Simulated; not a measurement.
# BW: elastic constants with LDA

Crystal: BW.

```xyz
4
Lattice="1.5809 -4.2411 0.0000 1.5809 4.2411 0.0000 0.0000 0.0000 3.0951" Properties=species:S:1:pos:R:3 pbc="T T T"
W     1.5809    3.0145    0.7738
W     1.5809   -3.0145    2.3213
B     1.5809    0.5176    0.7738
B     1.5809   -0.5176    2.3213
```

The cell comes from a database or a generator and needn't be the stable form of this composition.

* Program: an electronic-structure code
* Task: elastic constants
* Functional: LDA
* Potentials or basis: built-in PAW
* Cutoff: 420 eV (not typed: the program's choice for these potentials)
* k mesh: 7 × 7 × 7
* Occupations: fermi-dirac, width 0.05 eV
* Spin: no spin polarisation
* Atoms under strain: relaxed

* Pressure: -10.0 GPa
* Band gap on the k mesh: none (metal or under the smearing width)
* Voigt bulk modulus: 331 GPa

Stress tensor (GPa, compression positive):
```
 -9.37   0.00   0.00
  0.00  -9.81   0.00
  0.00   0.00 -10.85
```

Levels at points of the mesh, in eV from the Fermi level:
| k point | band 15 | band 16 | band 17 | band 18 | band 19 | band 20 |
| --- | --- | --- | --- | --- | --- | --- |
| (0.00, 0.00, 0.00) | -2.77 | -1.29 | -0.71 | -0.02 | 1.19 | 1.20 |

Elastic tensor in Voigt notation (GPa, in the Cartesian axes of the cell as first typed):
```
553 222 210   0   0   0
222 530 245   0   0   0
208 244 541   0   0   0
  0   0   0 219   0   0
  0   0   0   0 242   0
  0   0   0   0   0 229
```

It took 65 s on 2 threads of Arm Neoverse V2, on a shared host, peak memory 0.39 GiB.

Caveat: the cell is more than 3 GPa from zero pressure, which shifts response properties; elastic constants of metals need much finer meshes, so these are rough; the PAW data sets come from PBE, with cores solved anew for the run's functional, which leaves a small shift of forces and pressure. Spin-orbit coupling is left out, which matters for the levels of W.
